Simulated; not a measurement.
Crystal: Cr3GaN.

```
CELL_PARAMETERS angstrom
3.82920 0.00000 0.00000
0.00000 3.82920 0.00000
0.00000 0.00000 3.82920
ATOMIC_POSITIONS crystal
Ga 0.00000 0.00000 0.00000
Cr 0.50000 0.50000 0.00000
Cr 0.00000 0.50000 0.50000
Cr 0.50000 0.00000 0.50000
N 0.50000 0.50000 0.50000
```

The cell comes from a database or a generator and needn't be the stable form of this composition.

Base run:

```yaml
Program: an electronic-structure code
Functional: r2SCAN
Potentials_or_basis: built-in PAW
Cutoff: 500 eV
Density_cutoff: 2000 eV
k_mesh: 7 × 7 × 7
Occupations: fermi-dirac, width 0.05 eV
Spin: collinear spin, ferromagnetic start
Starting_moments: "[0.0, 3.0, 3.0, 3.0, 0.0] μB"
```

Its results: band gap on the k mesh none (metal or under the smearing width); pressure 8.8 GPa; net moment 6.12 μB per cell; site moments Ga -0.14; Cr +1.71; N -0.15 μB.

The run is repeated on the same cell with these changes: functional from r2SCAN to PBEsol; cutoff from 500 eV to 420 eV; density cutoff from 2000 eV to 1680 eV. What comes out?

Band gap on the k mesh none (metal or under the smearing width); pressure -8.1 GPa; net moment 0.42 μB per cell; site moments Ga -0.00; Cr +0.54, -0.74; N -0.01 μB.

Caveats: the PAW data sets come from PBE, with cores solved anew for the run's functional, which leaves a small shift of forces and pressure; the magnetic or orbital state may not be the lowest (some runs); only a ferromagnetic start was run, and an antiferromagnetic order may lie lower in energy (some runs).

Not every run made on this cell is shown here.

Wall times with 5 atoms in the input: r2SCAN band structure, 38 s on 2 threads of Arm Neoverse N1; PBEsol band structure, 1.8 min on one thread of Intel Xeon at 2.3 GHz. Launch command of the longer: `dft run input.yaml --threads 1 --pin off --max-ram 3584MiB --backend cpu --events-out ev --progress --plain --runs-dir out`. This isn't a like-for-like benchmark. The hosts were shared, and the program was a development build.
